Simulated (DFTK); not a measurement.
Wanted: the native input for a DFTK 0.8.2 run.

| Quantity | Value |
| --- | --- |
| Task | single point |
| Functional | PBE |
| Potentials or basis | dojo.nc.sr.pbe.v0_4_1.standard.upf (PBE) |
| Cutoff | 1143 eV |
| k mesh | 10 × 10 × 6 |
| Occupations | gaussian, width 0.1 eV |
| Spin | no spin polarisation |
| Valence electrons | Mo 14, Ti 12 |
| SCF tolerance on the density | 1e-06 |

TiMo:

```
CELL_PARAMETERS angstrom
1.59357 -2.36042 0.00000
1.59357 2.36042 0.00000
0.00000 0.00000 4.25072
ATOMIC_POSITIONS crystal
Mo 0.00000 0.00000 0.00000
Ti 0.50000 0.50000 0.50000
```

The cell comes from a database or a generator and needn't be the stable form of this composition.

One way to write it, as run:

run.jl

```julia
using DFTK
using PseudoPotentialData
using Unitful, UnitfulAtomic
using LinearAlgebra, Printf
include("save.jl")
disable_threading()

# lattice vectors are the columns
lattice = austrip(1u"Å") * [      1.593572       1.593572            0.0;
            -2.3604228448   2.3604228448            0.0;
                      0.0            0.0   4.2507215034]
symbols   = [:Mo, :Ti]
positions = [[0.0, 0.0, 0.0],
             [0.5, 0.5, 0.5]]
pseudopotentials = PseudoFamily("dojo.nc.sr.pbe.v0_4_1.standard.upf")
elements = Dict(s => ElementPsp(s, pseudopotentials) for s in unique(symbols))
atoms    = [elements[s] for s in symbols]

build_model(lattice, positions; symmetries=true) =
    model_DFT(lattice, atoms, positions;
              functionals=PBE(),
              temperature=austrip(0.1u"eV"),
              smearing=Smearing.Gaussian(),
              symmetries)
Ecut  = 42.0  # hartree
kgrid = [10, 10, 6]
tol   = 1e-6
to_GPa = ustrip(uconvert(u"GPa", 1u"hartree/bohr^3"))

model = build_model(lattice, positions)
basis = PlaneWaveBasis(model; Ecut, kgrid)
display(basis)
scfres = self_consistent_field(basis;
                               tol,
                               nbandsalg=AdaptiveBands(model; n_bands_converge=18))
display(scfres.energies)
@printf "Fermi level: %.6f eV\n" ustrip(auconvert(u"eV", something(scfres.εF, NaN)))
forces = compute_forces_cart(scfres)
println("Forces (eV/Å)")
for (s, f) in zip(symbols, forces)
    @printf "%-3s %12.6f %12.6f %12.6f\n" s ustrip.(auconvert.(u"eV/Å", f))...
end
stress = compute_stresses_cart(scfres)
println("Stress (GPa)")
display(round.(stress * to_GPa; digits=4))
println("Levels at the first k-point (eV): ", round.(ustrip.(auconvert.(u"eV", scfres.eigenvalues[1][1:scfres.n_bands_converge])); digits=4))
save_scf!(scfres; forces, stress)
```

Potentials or basis: dojo.nc.sr.pbe.v0_4_1.standard.upf (PBE).

The run is started by

```bash
$ julia --threads=1 run.jl  # save.jl only writes the numbers to a file and isn't shown; printed stress counts tension as positive; times include loading and compiling
```

Results of the run:

The pressure is -0.2 GPa and the band gap on the k mesh is none (metal or under the smearing width).

Wall time 3.2 min on 1 thread of AMD EPYC 9B45 (Zen 5), with other jobs on the host, peak memory 2.5 GiB.
